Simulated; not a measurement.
# What moves the pressure of NbC?

```xyz
2
Lattice="0.0000 2.2000 2.2000 2.2000 0.0000 2.2000 2.2000 2.2000 0.0000" Properties=species:S:1:pos:R:3 pbc="T T T"
Nb    0.0000    0.0000    0.0000
C     2.2000    2.2000    2.2000
```

Atoms are numbered in the order listed.

The geometry is COD entry 1011323, unchecked; take it as a test cell. It is an old determination, and later ones may differ.

Spin polarisation is left out, and whether a magnetic state lies lower isn't shown here.

Level of theory: DFT, PBE, all-electron LAPW, scalar-relativistic.

Settings: a Γ-centred 14×14×14 k mesh, Fermi–Dirac smearing of 0.05 eV, basis error target 1 meV/atom, no spin polarisation.

In this reference run the pressure is 19.4 GPa (positive in compression). Each change below is made alone, on the same k mesh, with fractional coordinates held unless an atom is moved; x, y and z are the Cartesian axes.

One change shifts the pressure by +12.3 GPa. Which?
A. functional pbesol
B. volume scaled by 0.97
C. volume scaled by 1.03
D. functional r2scan
E. functional lda
F. atom 1 (Nb) moved by (0.0000, 0.0000, 0.1200) Å

B. The others give: functional r2scan, -0.2 GPa; volume scaled by 1.03, -10.6 GPa; atom 1 (Nb) moved by (0.0000, 0.0000, 0.1200) Å, +2.1 GPa; functional lda, -13.1 GPa; functional pbesol, -7.9 GPa.

Timing: 7 timed runs behind this (inputs of 2 atoms) took 21 to 55 s of wall time each (median 25 s), on one thread of Arm Neoverse V1 (where recorded). Some hosts were shared with other jobs. The program was a development build.
